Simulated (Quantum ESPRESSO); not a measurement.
**TiNi under changes of volume**

One of the cells (13.684 Å³/atom); the others are scaled copies at fixed shape and fractional positions:

```
Ni Ti
1.0
     2.88370    0.00000    0.00000
     0.00000    4.10620    0.00000
    -0.64457    0.00000    4.62268
Ni Ti
2 2
Cartesian
  -0.0011 3.0796 0.8080
  2.2402 1.0266 3.8146
  1.5161 1.0266 1.3017
  0.7230 3.0796 3.3209
```

```yaml
Program: Quantum ESPRESSO 7.5
Functional: PBEsol
Potentials_or_basis: GBRV 1.5 PBEsol
Cutoff: 612 eV
Density_cutoff: 4898 eV
k_mesh: 9 × 7 × 6
Occupations: fermi-dirac, width 0.05 eV
Spin: collinear spin, ferromagnetic start
Starting_moments: "[1.0, 1.0, 1.0, 1.0] μB"
```

```csv
volume (Å³/atom),energy over the lowest point (meV/atom),pressure (GPa),largest force (eV/Å)
12.863,4.98,4.8,0.252
13.137,0.00,0.8,0.166
13.411,1.45,-2.7,0.104
13.684,8.67,-6.0,0.138
13.958,21.05,-8.8,0.169
14.232,38.08,-11.3,0.197
14.505,?,?,?
```

Problem. What does the run at 14.505 Å³/atom give?

Solution. Energy over the lowest point 59.25 meV/atom; pressure -13.6 GPa; largest force 0.223 eV/Å.

Worked out: A Birch-Murnaghan fit of order 3 (a polynomial in V^(-2/3)) to the other rows has its minimum at 13.21 Å³/atom with B0 = V·E''(V) = 176 GPa and B' = 4.3 at fixed shape and positions, which overstates the stiffness. It gives 59.17 meV/atom at 14.505 Å³/atom, against the run's 59.25, and -dE/dV = -13.5 GPa, against -13.6.

Energies are extrapolated to zero smearing.

Run times: 7 timed runs behind this (PBEsol single point; inputs of 4 atoms) took 5.1 to 6.1 min of wall time each (median 5.6 min), on 2 MPI ranks of Arm Neoverse V1. Launch command: `OMP_NUM_THREADS=1 mpirun -n 2 pw.x -nk 2 -in pw.in > pw.out`. The hosts were shared, so the times are rough.
